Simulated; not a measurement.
**InGaAs2 as a strained film**

Computed with DFT r2SCAN, scalar-relativistic, plane waves, PAW. Settings: 500 eV cutoff, 8×8×6 k-mesh, Gaussian smearing of 0.01 eV, no spin polarisation.

Reference structure (relaxed):

```
In Ga As
1.0
     4.15328    0.00000    0.00000
     0.00000    4.15328    0.00000
     0.00000    0.00000    5.92230
In Ga As
1 1 2
Direct
  0.00000 0.00000 0.50000
  0.50000 0.50000 0.00000
  0.50000 0.00000 0.76989
  0.00000 0.50000 0.23011
```

The a-b plane is strained alike in both directions, as on a substrate, while c and the atoms relax within the symmetry that the strain leaves. Stress is positive in compression; energies are free energies at the smearing used, per atom.

```tsv
strain (%)	c (Å)	σ in plane (GPa)	ΔE (meV/atom)
-3.0	6.0879	3.23	14.77
-2.0	6.0338	2.06	6.37
-1.0	5.9779	0.98	1.53
+0.0	5.9223	-0.03	0.00
+1.0	5.8630	-0.95	1.56
+2.0	5.8053	-1.82	5.99
+3.0	5.7458	-2.63	13.09
```

**Question.** Get the biaxial modulus twice, from the stresses and from the energies of the innermost pair.

**Answer.** From stress: M = −Δσ/Δε = (0.98 − (-0.95)) / 0.020 = 97 GPa. Two in-plane directions each store σε/2, so the energy density is Mε²: M = (mean ΔE)/(V ε²) = 1.55 meV / (25.540 Å³ × 0.010²) × 0.16022 GPa Å³/meV = 97 GPa. The two agree.

**Question.** How well does Mε², with M from the stresses, predict the outermost points?

**Answer.** 13.9 meV predicted against 14.8 computed at -3.0 %; 13.9 meV predicted against 13.1 computed at +3.0 %. Compression costs more than stretching, the usual sign of bonds that stiffen as they shorten.

**Question.** How does c respond, and up to what thickness can a film with 1 % or 2 % misfit stay coherent on a thick substrate?

**Answer.** c answers with ε_c = −0.97 ε. In an isotropic solid that ratio is 2ν/(1 − ν), so ν = r/(2 + r) = 0.33. A film of thickness h stores Mε²h per area, 9.7 mJ/m² per nm at 1 %. The Matthews–Blakeslee balance for pure edge misfit dislocations, h = b/(8πf(1 + ν)) × (ln(h/b) + 1), with b taken as the in-plane vector a = 4.15 Å, solved by iteration, gives 4.1 nm at f = 1 % and 1.4 nm at 2 %. This is an isotropic estimate in which the moduli cancel; the real Burgers vector, glide system, anisotropy and slow kinetics can shift it by a factor of a few, mostly upward.

Cost: 14 of the runs behind this (inputs of 4 atoms) needed 36 s to 2.2 min of wall time each (median 49 s), on one thread of Intel Xeon Platinum 8375C (Ice Lake) or Intel Xeon Platinum 8488C (Sapphire Rapids). For example: r2SCAN single point, 36 s; r2SCAN cell relaxation (6 runs), 99 s to 2.2 min each. Launch command: `dft run input.yaml --threads 1 --pin off --max-ram 2560MiB --backend cpu --events-out ev --progress --plain --runs-dir out`. The times give a sense of scale, and aren't a controlled comparison. The hosts were shared, and the program was a development build.
